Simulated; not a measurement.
A 4-atom cell of CsS started from a crystallographic database was relaxed with 3 functionals, cell and atoms free, the symmetry of the start kept (meshes: PBE 6×6×6, r2SCAN 6×6×6, PBEsol 6×6×6). Spin-unpolarised throughout; all numbers are computed.

The PBEsol result:
```
CELL_PARAMETERS angstrom
-2.55943 3.62508 4.40079
2.55943 -3.62508 4.40079
2.55943 3.62508 -4.40079
ATOMIC_POSITIONS crystal
Cs 0.76883 0.26883 0.50000
Cs 0.23117 0.73117 0.50000
S 0.85458 0.00000 0.85458
S 0.14542 0.00000 0.14542
```

The symmetry is Immm (No. 71, orthorhombic); a = 5.119 Å, b = 7.250 Å, c = 8.802 Å in the conventional setting, 40.83 Å³ an atom. Cs is surrounded by 6 S at 3.44–3.49 Å; S is surrounded by 1 S at 2.11 Å and 6 Cs at 3.44–3.49 Å.

Problem. Order the functionals by the relaxed volume, smallest first.
A. PBE
B. r2SCAN
C. PBEsol

Solution. C (40.83 Å³/atom), B (43.06 Å³/atom), A (44.07 Å³/atom).

Problem. How does the cell change with PBE?

Solution. a = 5.260 Å, b = 7.398 Å, c = 9.059 Å; the volume differs by +7.9 % from PBEsol's. Cs has 6 S at 3.52–3.60 Å; S has 1 S at 2.13 Å and 6 Cs at 3.52–3.60 Å.

Problem. How does the cell change with r2SCAN?

Solution. a = 5.204 Å, b = 7.400 Å, c = 8.947 Å; the volume differs by +5.5 % from PBEsol's. Around Cs lie 6 S at 3.50–3.56 Å; around S lie 1 S at 2.11 Å and 6 Cs at 3.50–3.56 Å.

Problem. Held at the r2SCAN cell, what mean stress does PBE find, and does its sign point to its own minimum?

Solution. Yes. PBE +0.37 GPa, and its relaxed volume is +2.3 % from r2SCAN's. Compression counts positive, so a positive stress asks for a larger cell.

Wall time of the runs with 4 atoms in the input: PBE band structure, 7.7 s; PBE relaxation, 36 s; PBEsol relaxation, 45 s; r2SCAN relaxation, 56 s. They ran on 2 threads (processor not recorded). Launch command: `dft run input.yaml --threads 2 --pin off --max-ram 2211MiB --backend cpu --events-out ev --progress --plain --runs-dir out`. The times give a sense of scale, and aren't a controlled comparison. The program was a development build.
